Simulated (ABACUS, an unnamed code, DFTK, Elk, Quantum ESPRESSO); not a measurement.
## ZrC: energy against volume and a worked fit

Space group Fm-3m (No. 225). a = 4.730 Å, b = 4.730 Å, c = 4.730 Å, α = 90.00°, β = 90.00°, γ = 90.00°
```tsv
atom	site	symmetry	x	y	z
Zr	4b	m-3m	0.5000	0.0000	0.0000
C	4a	m-3m	0.0000	0.0000	0.0000
```

The cell was scaled at fixed shape and fractions and run with Quantum ESPRESSO, SSSP 1.3 efficiency PBE, cutoff 748 eV; PBE, k mesh 10 × 10 × 10 on the cell of 2 atoms, fermi-dirac occupations of 0.05 eV, no spin polarisation, no spin-orbit coupling. Energies are those that the program minimises, any entropy of the smearing included. For a metal such a mesh isn't converged to the digits shown.

| V (Å³/atom) | energy over the lowest row (meV/atom) |
| --- | --- |
| 12.4343 | 21.18 |
| 12.6989 | 6.34 |
| 12.9634 | 0.00 |
| 13.2280 | 1.35 |
| 13.4925 | ? |
| 13.7571 | 24.16 |
| 14.0217 | 44.34 |

Q: Fit the third-order Birch-Murnaghan form, give V0, B0 and B′, and predict the energy left open.

A: With y = (V0/V)^(2/3), E = E0 + (9 V0 B0/16) [(y - 1)³ B′ + (y - 1)² (6 - 4y)]. Least squares through the rows shown give V0 = 13.0462 Å³/atom, E0 = -0.36 meV, B0 = 221.9 GPa (1 eV/Å³ = 160.218 GPa) and B′ = 4.07, with a largest miss of 0.01 meV. At V = 13.4925 the form with these constants gives 9.63 meV; the run gave 9.62 meV an atom. Other set-ups at this level, from all their volumes (Å³/atom, GPa): ABACUS, PseudoDojo NC SR 0.4.1 PBE standard, plane waves: V0 13.061, B0 221.6; the unnamed code, unnamed-code PAW (earlier soft set): V0 13.054, B0 221.9; DFTK, PseudoDojo SR PBE 0.4.1 standard (PBE): V0 13.060, B0 221.6; Elk, all-electron APW+lo, large basis: V0 13.055, B0 221.8.

The fit describes a stiff solid whose equilibrium volume, 13.0462 Å³/atom, lies slightly below that of the listed cell. The bulk modulus of 221.9 GPa fits the usual bonding picture of rocksalt carbides: Zr 4d and C 2p states form strong, directional covalent bonds, and the valence electrons largely fill the bonding states while leaving the antibonding ones mostly empty. Changing the volume shifts the Zr–C distance directly, so it works against these bonds. Compression costs more than an equal expansion because short-range repulsion rises faster than the bonding weakens, which is what the positive B′ expresses.

The close agreement among the set-ups, all-electron one included, suggests that the treatment of the core has little influence on V0 or B0. The open point lies inside the fitted range, so its recovery confirms a smooth curve rather than the form's reach under strong compression. Real zirconium carbide usually contains carbon vacancies, which remove Zr–C bonds, so these constants belong to the ideal stoichiometric crystal.

Wall time of the runs with 2 atoms in the input: PBE equation of state in the unnamed code, 5.2 s on one thread. The hosts were shared, so the times are rough. The unnamed code was a development build. Quantum ESPRESSO was version 7.5.
